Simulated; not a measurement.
Sr₄Ti₃O₁₀ (I4/mmm) from a database of computed structures at its r2SCAN geometry, run in a PAW code at 4 levels of theory. Non-magnetic throughout; all numbers are computed.

The PBE+SOC input:
```yaml
crystal:
  lattice:
    - [-1.9523116196, 1.9523116196, 14.0727010722]
    - [1.9523116196, -1.9523116196, 14.0727010722]
    - [1.9523116196, 1.9523116196, -14.0727010722]
  atoms:
    - { symbol: Sr, position: [0.5684902817, 0.5684902817, 0.0] }
    - { symbol: Sr, position: [0.4315097183, 0.4315097183, 0.0] }
    - { symbol: Sr, position: [0.2976099456, 0.2976099456, 0.0] }
    - { symbol: Sr, position: [0.7023900544, 0.7023900544, 0.0] }
    - { symbol: Ti, position: [0.0, 0.0, 0.0] }
    - { symbol: Ti, position: [0.859880303, 0.859880303, 0.0] }
    - { symbol: Ti, position: [0.140119697, 0.140119697, 0.0] }
    - { symbol: O, position: [0.6389108669, 0.1389108669, 0.5] }
    - { symbol: O, position: [0.7907193672, 0.7907193672, 0.0] }
    - { symbol: O, position: [0.2092806328, 0.2092806328, 0.0] }
    - { symbol: O, position: [0.0, 0.5, 0.5] }
    - { symbol: O, position: [0.5, 0.0, 0.5] }
    - { symbol: O, position: [0.0694467798, 0.0694467798, 0.0] }
    - { symbol: O, position: [0.9305532202, 0.9305532202, 0.0] }
    - { symbol: O, position: [0.1389108669, 0.6389108669, 0.5] }
    - { symbol: O, position: [0.8610891331, 0.3610891331, 0.5] }
    - { symbol: O, position: [0.3610891331, 0.8610891331, 0.5] }
kpoints:
  mp_grid: { grid: [10, 10, 10] }
  band_path:
    path:
      - [0.0, 0.0, 0.0]
      - [0.0, 0.0, 0.5]
      - [0.25, 0.25, 0.25]
      - [0.0, 0.5, 0.0]
      - [0.5, 0.5, -0.5]
      - [0.2548115318, 0.7451884682, -0.2548115318]
      - [-0.2548115318, 0.2548115318, 0.2548115318]
      - [-0.0096230636, 0.0096230636, 0.5]
      - [0.5, 0.5, -0.0096230636]
      - [-0.026042, -0.026042, -0.473958]
    npoints: 1
hamiltonian:
  xc: pbe
scf:
  occupations: { method: fixed }
  n_extra_bands: 16
magnetization:
  noncollinear: true
  spin_orbit: true
output:
  forces: true
  stress: true
  eigenvalues: true
  write_density: true
  write_potential: true
  elf: true
  volumetric_format: npy
```

Main results, then, where recorded, the levels near the gap in eV from the Fermi energy (columns number the bands from 0), one row a point of the path (Γ, X, P, N, M, S, S₀, R, G, X–P (0.10)):
```
Crystal: 17 atoms, lattice volume = 214.554 Å³
Symmetry: 16 space group operations + 16 with time reversal
Magnetic group: BNS 139.532 (UNI 1192)
```
```
Basis set: ecut = 420 eV, 4235 PW (Γ), FFT grids on a1−a2, a2, a1+a3
k-points: 102 of 1000
SCF 1 converged in 13 iterations: F = -27380.970211 eV  dr2 = 1.18e-8
Free energy (F): -27380.970211 eV
Fermi energy:    9.575427 eV
--- Forces (eV/Å), atoms counted from 1 ---
  atom   1  Sr      0.00000      0.00000    -0.00878
  atom   2  Sr      0.00000      0.00000      0.00878
  atom   3  Sr      0.00000      0.00000    -0.03172
  atom   4  Sr      0.00000      0.00000      0.03172
  atom   5  Ti      0.00000      0.00000      0.00000
  atom   6  Ti      0.00000      0.00000    -0.01753
  atom   7  Ti      0.00000      0.00000      0.01753
  atom   8  O       0.00000      0.00000    -0.00997
  atom   9  O       0.00000      0.00000    -0.20257
  atom  10  O       0.00000      0.00000      0.20257
  atom  11  O       0.00000      0.00000      0.00000
  atom  12  O       0.00000      0.00000      0.00000
  atom  13  O       0.00000      0.00000      0.01462
  atom  14  O       0.00000      0.00000    -0.01462
  atom  15  O       0.00000      0.00000    -0.00997
  atom  16  O       0.00000      0.00000      0.00997
  atom  17  O       0.00000      0.00000      0.00997
--- Stress (GPa, compression-positive) ---
        3.639401       0.000000       0.000000
        0.000000       3.639401       0.000000
        0.000000       0.000000       3.594406
  P = ⅓ Tr σ = 3.6244 GPa (36.244 kbar)
```

PBE+SOC gives an indirect gap of 1.89 eV, from X to Γ; the least direct gap is 2.19 eV at Γ.

r2SCAN. Against the first input these blocks differ (the band path and keys that only write files left aside):
```yaml
hamiltonian:
  xc: r2scan
scf:
  occupations: { method: fixed }
  n_extra_bands: 8
```
(magnetization left out)

```
Basis set: ecut = 500 eV, 5363 PW (Γ), FFT grids on a1+a3, a2+a3, a3
k-points: 102 of 1000
SCF 1 converged in 10 iterations: F = -27451.491792 eV  dr2 = 3.02e-9
Free energy (F): -27451.491792 eV
Fermi energy:    9.243845 eV
--- Forces (eV/Å), atoms counted from 1 ---
  atom   1  Sr      0.00000      0.00000    -0.00094
  atom   2  Sr      0.00000      0.00000      0.00094
  atom   3  Sr      0.00000      0.00000      0.00113
  atom   4  Sr      0.00000      0.00000    -0.00113
  atom   5  Ti      0.00000      0.00000      0.00000
  atom   6  Ti      0.00000      0.00000    -0.00153
  atom   7  Ti      0.00000      0.00000      0.00153
  atom   8  O       0.00000      0.00000      0.00006
  atom   9  O       0.00000      0.00000      0.00156
  atom  10  O       0.00000      0.00000    -0.00156
  atom  11  O       0.00000      0.00000      0.00000
  atom  12  O       0.00000      0.00000      0.00000
  atom  13  O       0.00000      0.00000    -0.00022
  atom  14  O       0.00000      0.00000      0.00022
  atom  15  O       0.00000      0.00000      0.00006
  atom  16  O       0.00000      0.00000    -0.00006
  atom  17  O       0.00000      0.00000    -0.00006
--- Stress (GPa, compression-positive) ---
        0.005119       0.000000       0.000000
        0.000000       0.005119       0.000000
        0.000000       0.000000       0.007984
  P = ⅓ Tr σ = 0.0061 GPa (0.061 kbar)
```
```tsv
band_64	band_65	band_66	band_67	band_68	band_69	band_70
-0.622	-0.343	-0.343	-0.343	2.265	2.282	2.451
-0.245	-0.137	-0.021	0.000	4.280	4.346	4.381
-0.245	-0.067	-0.067	0.000	4.301	4.301	4.454
-0.729	-0.692	-0.530	-0.096	2.853	3.396	3.987
-0.635	-0.609	-0.354	-0.354	2.268	2.279	2.451
-0.730	-0.694	-0.531	-0.096	2.854	3.393	3.989
-0.730	-0.694	-0.531	-0.096	2.854	3.393	3.989
-0.246	-0.139	-0.021	-0.002	4.278	4.345	4.380
-0.246	-0.139	-0.021	-0.002	4.278	4.345	4.380
-0.245	-0.136	-0.022	0.000	4.280	4.345	4.383
```

With r2SCAN the valence top lies at X and the conduction bottom at Γ, 2.26 eV higher; the smallest vertical gap, at Γ, is 2.61 eV. The mean stress is close to zero (0.01 GPa).

**Question.** In the first input these blocks are replaced (the band path and keys that only write files left aside):
```yaml
kpoints:
  mp_grid: { grid: [6, 6, 6] }
hamiltonian:
  xc: hse06
scf:
  occupations: { method: fixed }
  n_extra_bands: 8
```
(magnetization left out)
What comes out?

**Answer.**
```
Basis set: ecut = 420 eV, 4235 PW (Γ), FFT grids on a1+a3, a2+a3, a3
k-points: 30 of 216
SCF 1 stopped early in 4 iterations: F = -27378.315731 eV  dr2 = 3.08e-4
Exchange kernel: α = 0.2500, screened, ω = 0.2079 Å⁻¹, Wigner–Seitz truncation, v(0) = 1046.7842 eV·Å³, q-mesh 6×6×6
SCF 2 stopped early in 8 iterations: F = -27385.843326 eV  dr2 = 1.01e-5
hybrid outer 1: dexx = +1.095e-1 eV, tail = 2.55e-4 eV
SCF 3 converged in 8 iterations: F = -27385.841412 eV  dr2 = 5.77e-9
hybrid outer 2: dexx = +1.372e-5 eV, tail = 1.24e-7 eV, Δε = 5.07e-3 eV, ΔF = 2.95e-2 eV/Å
SCF 4 converged in 3 iterations: F = -27385.841413 eV  dr2 = 1.08e-9
hybrid outer 3: dexx = +1.658e-8 eV, tail = 2.45e-9 eV, Δε = 2.20e-4 eV, ΔF = 5.66e-4 eV/Å
Free energy (F): -27385.841413 eV
Fermi energy:    8.541533 eV
--- Forces (eV/Å), atoms counted from 1 ---
  atom   1  Sr      0.00000      0.00000    -0.00800
  atom   2  Sr      0.00000      0.00000      0.00800
  atom   3  Sr      0.00000      0.00000    -0.01660
  atom   4  Sr      0.00000      0.00000      0.01660
  atom   5  Ti      0.00000      0.00000      0.00000
  atom   6  Ti      0.00000      0.00000    -0.09062
  atom   7  Ti      0.00000      0.00000      0.09062
  atom   8  O       0.00000      0.00000      0.02066
  atom   9  O       0.00000      0.00000      0.25072
  atom  10  O       0.00000      0.00000    -0.25072
  atom  11  O       0.00000      0.00000      0.00000
  atom  12  O       0.00000      0.00000      0.00000
  atom  13  O       0.00000      0.00000    -0.03555
  atom  14  O       0.00000      0.00000      0.03555
  atom  15  O       0.00000      0.00000      0.02066
  atom  16  O       0.00000      0.00000    -0.02066
  atom  17  O       0.00000      0.00000    -0.02066
--- Stress (GPa, compression-positive) ---
       -1.401915       0.000000       0.000000
        0.000000      -1.401915       0.000000
        0.000000       0.000000      -1.783116
  P = ⅓ Tr σ = -1.5290 GPa (-15.290 kbar)
```
```tsv
band_64	band_65	band_66	band_67	band_68	band_69	band_70
-0.636	-0.350	-0.348	-0.348	3.361	3.386	3.551
-0.246	-0.146	-0.020	0.000	5.584	5.675	5.692
-0.246	-0.069	-0.069	0.000	5.609	5.609	5.795
-0.763	-0.731	-0.543	-0.100	3.991	4.602	5.261
-0.645	-0.630	-0.361	-0.361	3.365	3.381	3.552
-0.763	-0.733	-0.545	-0.101	3.993	4.599	5.262
-0.763	-0.733	-0.545	-0.101	3.993	4.599	5.262
-0.248	-0.148	-0.021	-0.002	5.582	5.674	5.690
-0.248	-0.148	-0.021	-0.002	5.582	5.674	5.690
-0.246	-0.145	-0.021	0.000	5.584	5.671	5.697
```
The HSE06 gap is indirect, 3.36 eV (X to Γ), below the direct gap of 3.71 eV at Γ. The mean pressure at these positions is -1.5 GPa, compression counted positive. (The program warns that its thresholds are loose for a hybrid's stress.)

**Question.** In the first input these blocks are replaced (the band path and keys that only write files left aside):
```yaml
kpoints:
  mp_grid: { grid: [6, 6, 6] }
hamiltonian:
  xc: pbe0
scf:
  occupations: { method: fixed }
  n_extra_bands: 8
```
(magnetization left out)
What comes out?

**Answer.**
```
Basis set: ecut = 420 eV, 4235 PW (Γ), FFT grids on a1+a3, a2+a3, a3
k-points: 30 of 216
SCF 1 stopped early in 4 iterations: F = -27378.312585 eV  dr2 = 3.05e-4
Exchange kernel: α = 0.2500, full range, Wigner–Seitz truncation, v(0) = 37238.5693 eV·Å³, q-mesh 6×6×6
SCF 2 stopped early in 8 iterations: F = -27386.728437 eV  dr2 = 1.90e-5
hybrid outer 1: dexx = +1.436e-1 eV, tail = 3.16e-4 eV
SCF 3 converged in 9 iterations: F = -27386.727217 eV  dr2 = 2.85e-9
hybrid outer 2: dexx = +2.130e-5 eV, tail = 1.67e-7 eV, Δε = 5.81e-3 eV, ΔF = 3.44e-2 eV/Å
SCF 4 converged in 3 iterations: F = -27386.727219 eV  dr2 = 2.17e-9
hybrid outer 3: dexx = +2.815e-8 eV, tail = 4.84e-9 eV, Δε = 1.69e-4 eV, ΔF = 6.17e-4 eV/Å
Free energy (F): -27386.727219 eV
Fermi energy:    8.145384 eV
--- Forces (eV/Å), atoms counted from 1 ---
  atom   1  Sr      0.00000      0.00000    -0.00697
  atom   2  Sr      0.00000      0.00000      0.00697
  atom   3  Sr      0.00000      0.00000    -0.01927
  atom   4  Sr      0.00000      0.00000      0.01927
  atom   5  Ti      0.00000      0.00000      0.00000
  atom   6  Ti      0.00000      0.00000    -0.08789
  atom   7  Ti      0.00000      0.00000      0.08789
  atom   8  O       0.00000      0.00000      0.01988
  atom   9  O       0.00000      0.00000      0.25526
  atom  10  O       0.00000      0.00000    -0.25526
  atom  11  O       0.00000      0.00000      0.00000
  atom  12  O       0.00000      0.00000      0.00000
  atom  13  O       0.00000      0.00000    -0.03646
  atom  14  O       0.00000      0.00000      0.03646
  atom  15  O       0.00000      0.00000      0.01988
  atom  16  O       0.00000      0.00000    -0.01988
  atom  17  O       0.00000      0.00000    -0.01988
--- Stress (GPa, compression-positive) ---
       -1.512935       0.000000       0.000000
        0.000000      -1.512935       0.000000
        0.000000       0.000000      -1.884358
  P = ⅓ Tr σ = -1.6367 GPa (-16.367 kbar)
```
```tsv
band_64	band_65	band_66	band_67	band_68	band_69	band_70
-0.624	-0.336	-0.331	-0.331	4.107	4.133	4.299
-0.247	-0.147	-0.019	0.000	6.360	6.455	6.467
-0.247	-0.068	-0.068	0.000	6.386	6.386	6.574
-0.754	-0.722	-0.548	-0.104	4.745	5.368	6.036
-0.633	-0.622	-0.345	-0.345	4.112	4.128	4.300
-0.754	-0.724	-0.550	-0.104	4.747	5.365	6.038
-0.754	-0.724	-0.550	-0.104	4.747	5.365	6.038
-0.249	-0.149	-0.019	-0.002	6.358	6.453	6.465
-0.249	-0.149	-0.019	-0.002	6.358	6.453	6.465
-0.247	-0.145	-0.020	0.000	6.360	6.449	6.473
```
The PBE0 gap is indirect, 4.11 eV (X to Γ), below the direct gap of 4.44 eV at Γ. The mean pressure at these positions is -1.6 GPa, compression counted positive. The stress of a hybrid is loosely converged here.

The hybrids run on coarser meshes, which limits their stresses and small splittings of levels.

Totals of different functionals, or with and without spin-orbit coupling, can't be compared.

Only the levels marked +SOC include spin-orbit coupling.

Timing: 7 timed runs behind this (inputs of 17 atoms) took 8.6 s to 4.4 min of wall time each (median 23 s), on one NVIDIA H100 GPU, with 4 threads of AMD EPYC 7R13 (Zen 3). Among them: PBE band structure, 8.6 s; r2SCAN single point, 9 s; PBE relaxation, 10 s; r2SCAN relaxation, 23 s; PBE0 single point, 4.3 min; HSE06 single point, 4.4 min. Each time covers all that its run computed. The hosts were shared, so the times are rough. The program was a development build.
